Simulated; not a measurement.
Input and command of a calculation (plane waves; scalar-relativistic PAW potentials unless the input names others):

```yaml
crystal:
  lattice:
    - [4.1681106533, 0.0, 0.0]
    - [-2.0840553266, 3.6096897115, 0.0]
    - [0.0, 0.0, 6.83999007]
  atomss:
    - { symbol: In, position: [0.6666666667, 0.3333333333, 0.50019625] }
    - { symbol: In, position: [0.3333333333, 0.6666666667, 0.00019625] }
    - { symbol: P, position: [0.6666666667, 0.3333333333, 0.8565298697] }
    - { symbol: P, position: [0.3333333333, 0.6666666667, 0.3565298697] }
basis:
  ecutwfc: 420
kpoints:
  mp_grid: { grid: [12, 12, 6] }
hamiltonian:
  xc: pbesol
scf:
  occupations: { method: gaussian, width: 0.05 }
  max_iter: 60
output:
  forces: true
  eigenvalues: true
  stress: true
```

```bash
dft run input.yaml --threads 1 --pin off --max-ram 2560MiB --backend cpu --events-out ev --progress --plain --runs-dir out
```

**Question.** Will this input run?

**Answer.** The program refuses it, because of a misspelt key (the key crystal.atoms typed as atomss). With the key spelt rightly it is accepted.

Abridged log:
```
Error: YAML parse error: error: line 6 column 3: unknown field `atomss`, expected one of checkpoint, saddle_side, structure_sha256, lattice, periodic, space_group, setting, atoms, reduce_to_primitive, conventional_axes, supercell, defects, symmetry, host
 --> <input>:6:3
  |
4 |     - [-2.0840553266, 3.6096897115, 0.0]
5 |     - [0.0, 0.0, 6.83999007]
6 |   atomss:
  |   ^ unknown field `atomss`, expected one of checkpoint, saddle_side, structure_sha256, lattice, periodic, space_group, setting, atoms, reduce_to_primitive, conventional_axes, supercell, defects, symmetry, host
7 |     - { symbol: In, position: [0.6666666667, 0.3333333333, 0.500196…
8 |     - { symbol: In, position: [0.3333333333, 0.6666666667, 0.000196…
  |
```